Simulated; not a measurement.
Runs of the program on TaRu. It takes space group Pm-3m (No. 221, cubic). Conventional cell: a = 3.187 Å, b = 3.187 Å, c = 3.187 Å, α = 90.00°, β = 90.00°, γ = 90.00°. Around Ta (site symmetry m-3m) lie 8 Ru at 2.76 Å. Around Ru (site symmetry m-3m) lie 8 Ta at 2.76 Å.

| task | level | cutoff (eV) | pressure (GPa) | V0 of scaled cells (Å³/atom) | B0 (GPa) |
| --- | --- | --- | --- | --- | --- |
| band structure | LDA | 271 | -15.7 | - | - |
| band structure | PBEsol | 271 | (a) | - | - |
| equation of state | r2SCAN | - | - | (b) | 267 |
| equation of state | PBEsol | - | - | 15.51 | 271 |

Alike in all rows: potentials or basis all-electron LAPW, scalar-relativistic; no spin polarisation; cell as given; k mesh 8 × 8 × 8; smearing fermi-dirac 0.05 eV; basis error allowed 0.001 eV/atom.

Task: Estimate the missing entries.

Result: (a) -10.6; (b) 15.72.

Run times: 4 timed runs behind this (inputs of 2 atoms) took 24 s to 2.7 min of wall time each, on one thread of Intel Xeon at 2.7 GHz. The hosts were shared with other jobs. The program was a development build.
